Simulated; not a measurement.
Geometry optimisation: input, command and trajectory.

```yaml
crystal:
  lattice:
    - [1.8870902652, 1.0895120726, 8.7046986292]
    - [-1.8870902652, 1.0895120726, 8.7046986292]
    - [0.0, -2.1790241452, 8.7046986292]
  atoms:
    - { symbol: Ga, position: [0.95318656, 0.95318656, 0.95318656] }
    - { symbol: Ga, position: [0.04646048, 0.04646048, 0.04646048] }
    - { symbol: Se, position: [0.24232763, 0.24232763, 0.24232763] }
    - { symbol: Se, position: [0.42402533, 0.42402533, 0.42402533] }
basis:
  ecutwfc: 420
kpoints:
  mp_grid: { grid: [12, 12, 12] }
hamiltonian:
  xc: pbesol
scf:
  occupations: { method: gaussian, width: 0.02 }
output:
  forces: true
  stress: true
  eigenvalues: true
relax:
  adjacent_minimum: "off"
  f_tol: 0.005
  max_steps: 80
  cell: { stress_tol: 0.05 }
```

```bash
dft run input.yaml --threads 1 --pin off --max-ram 2560MiB --backend cpu --events-out ev --progress --plain --runs-dir out
```

Level of theory: DFT PBEsol, scalar-relativistic, plane waves, PAW.

Of 9 frames 9 are shown, positions in Å and forces in eV/Å; the SCF threshold varies from step to step. Steps run on the plane waves of an earlier cell, with a Pulay correction in the pressure. The basis is chosen afresh for the last frame, the zero of the energies, and at times for earlier ones too; energy and pressure step there, also at an unchanged geometry.

```xyz
4
Lattice="1.8871 1.0895 8.7047 -1.8871 1.0895 8.7047 0.0000 -2.1790 8.7047" Properties=species:S:1:pos:R:3:forces:R:3 pbc="T T T" step=1 free_energy_over_end_meV_per_atom=3.57 pressure_GPa=-0.55
Ga    0.0000    0.0000   24.8916    0.0000    0.0000    0.0503
Ga    0.0000    0.0000    1.2133    0.0000    0.0000   -0.0427
Se    0.0000    0.0000    6.3282    0.0000    0.0000   -0.0528
Se    0.0000    0.0000   11.0730    0.0000    0.0000    0.0452
4
Lattice="1.8649 1.0767 8.6413 -1.8649 1.0767 8.6413 0.0000 -2.1534 8.6413" Properties=species:S:1:pos:R:3:forces:R:3 pbc="T T T" step=2 free_energy_over_end_meV_per_atom=2.22 pressure_GPa=-0.18
Ga    0.0000    0.0000   24.7020    0.0000    0.0000   -0.0903
Ga    0.0000    0.0000    1.2133    0.0000    0.0000    0.0877
Se    0.0000    0.0000    6.2253    0.0000    0.0000    0.1044
Se    0.0000    0.0000   11.0485    0.0000    0.0000   -0.1019
4
Lattice="1.8700 1.0796 8.5906 -1.8700 1.0796 8.5906 0.0000 -2.1593 8.5906" Properties=species:S:1:pos:R:3:forces:R:3 pbc="T T T" step=3 free_energy_over_end_meV_per_atom=1.44 pressure_GPa=-0.07
Ga    0.0000    0.0000   24.5505    0.0000    0.0000   -0.0083
Ga    0.0000    0.0000    1.2126    0.0000    0.0000    0.0076
Se    0.0000    0.0000    6.1919    0.0000    0.0000    0.0058
Se    0.0000    0.0000   10.9807    0.0000    0.0000   -0.0051
4
Lattice="1.8720 1.0808 8.4701 -1.8720 1.0808 8.4701 0.0000 -2.1616 8.4701" Properties=species:S:1:pos:R:3:forces:R:3 pbc="T T T" step=4 free_energy_over_end_meV_per_atom=0.80 pressure_GPa=0.02
Ga    0.0000    0.0000   24.1896    0.0000    0.0000    0.0230
Ga    0.0000    0.0000    1.2121    0.0000    0.0000   -0.0232
Se    0.0000    0.0000    6.0793    0.0000    0.0000   -0.0370
Se    0.0000    0.0000   10.8524    0.0000    0.0000    0.0373
4
Lattice="1.8757 1.0829 8.0454 -1.8757 1.0829 8.0454 0.0000 -2.1659 8.0454" Properties=species:S:1:pos:R:3:forces:R:3 pbc="T T T" step=5 free_energy_over_end_meV_per_atom=0.18 pressure_GPa=0.37
Ga    0.0000    0.0000   22.9201    0.0000    0.0000    0.0353
Ga    0.0000    0.0000    1.2078    0.0000    0.0000   -0.0379
Se    0.0000    0.0000    5.6719    0.0000    0.0000   -0.0862
Se    0.0000    0.0000   10.4111    0.0000    0.0000    0.0889
4
Lattice="1.8745 1.0822 8.2554 -1.8745 1.0822 8.2554 0.0000 -2.1644 8.2554" Properties=species:S:1:pos:R:3:forces:R:3 pbc="T T T" step=6 free_energy_over_end_meV_per_atom=-0.12 pressure_GPa=-0.04
Ga    0.0000    0.0000   23.5447    0.0000    0.0000    0.0355
Ga    0.0000    0.0000    1.2131    0.0000    0.0000   -0.0346
Se    0.0000    0.0000    5.8659    0.0000    0.0000   -0.0280
Se    0.0000    0.0000   10.6370    0.0000    0.0000    0.0271
4
Lattice="1.8734 1.0816 8.1962 -1.8734 1.0816 8.1962 0.0000 -2.1632 8.1962" Properties=species:S:1:pos:R:3:forces:R:3 pbc="T T T" step=7 free_energy_over_end_meV_per_atom=-0.28 pressure_GPa=0.00
Ga    0.0000    0.0000   23.3684    0.0000    0.0000   -0.0003
Ga    0.0000    0.0000    1.2118    0.0000    0.0000    0.0002
Se    0.0000    0.0000    5.8045    0.0000    0.0000   -0.0031
Se    0.0000    0.0000   10.5800    0.0000    0.0000    0.0032
4
Lattice="1.8735 1.0816 8.1685 -1.8735 1.0816 8.1685 0.0000 -2.1633 8.1685" Properties=species:S:1:pos:R:3:forces:R:3 pbc="T T T" step=8 free_energy_over_end_meV_per_atom=-0.30 pressure_GPa=0.00
Ga    0.0000    0.0000   23.2850    0.0000    0.0000   -0.0003
Ga    0.0000    0.0000    1.2119    0.0000    0.0000    0.0001
Se    0.0000    0.0000    5.7765    0.0000    0.0000    0.0011
Se    0.0000    0.0000   10.5526    0.0000    0.0000   -0.0009
4
Lattice="1.8735 1.0816 8.1685 -1.8735 1.0816 8.1685 0.0000 -2.1633 8.1685" Properties=species:S:1:pos:R:3:forces:R:3 pbc="T T T" step=9 free_energy_over_end_meV_per_atom=0.00 pressure_GPa=0.00
Ga    0.0000    0.0000   23.2850    0.0000    0.0000   -0.0002
Ga    0.0000    0.0000    1.2119    0.0000    0.0000    0.0000
Se    0.0000    0.0000    5.7765    0.0000    0.0000    0.0009
Se    0.0000    0.0000   10.5526    0.0000    0.0000   -0.0007
```

Time: 5 min on 1 thread of Intel(R) Xeon(R) 6975P-C (Granite Rapids) (shared host), peak memory 0.82 GiB.

The cell holds layers, and where no dispersion correction was added their binding is poorly described.